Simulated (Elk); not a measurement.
MnO under changes of volume

One of the cells (11.219 Å³/atom); the others are scaled copies at fixed shape and fractional positions:

```
CELL_PARAMETERS angstrom
0.00000 2.23864 2.23864
2.23864 0.00000 2.23864
2.23864 2.23864 0.00000
ATOMIC_POSITIONS crystal
Mn 0.00000 0.00000 0.00000
O 0.50000 0.50000 0.50000
```

The cell is a database's computed one.

- Program: Elk 11.2.3 (patched build)
- Functional: PBEsol
- Potentials or basis: APW+lo converged
- rgkmax: 10
- k mesh: 10 × 10 × 10
- Occupations: fermi-dirac, width 0.05 eV
- Spin: collinear spin, ferromagnetic start
- Seed fields in the spheres: [4.0, 0.0] a.u.

```csv
volume (Å³/atom),energy over the lowest point (meV/atom),moment (μB per cell)
10.339,0.00,4.52
10.559,4.58,4.60
10.779,11.85,4.68
11.219,31.40,4.80
11.439,45.58,4.82
11.659,?,?
```

Problem. What does the run at 11.659 Å³/atom give?

Solution. Energy over the lowest point 62.16 meV/atom; moment 4.86 μB per cell.

Worked out: A Birch-Murnaghan fit of order 3 (a polynomial in V^(-2/3)) to the other rows has no minimum within the range. It gives 62.31 meV/atom at 11.659 Å³/atom, against the run's 62.16. A parabola through the other rows of the moment, of slope 0.0568 μB per Å³/atom there, extrapolates to 4.84 μB, against the run's 4.86.

Energies are extrapolated to zero smearing.

Caveats: no other magnetic states were tried; a cell with one magnetic atom can't hold antiferromagnetic order, which such compounds often take.

Cost: 6 timed runs behind this (PBEsol equation of state; inputs of 2 atoms) took 2.6 to 2.9 min of wall time each (median 2.7 min), on 2 threads of Arm Neoverse V2. Launch command: `OMP_NUM_THREADS=2 elk`. The hosts were shared with other jobs.
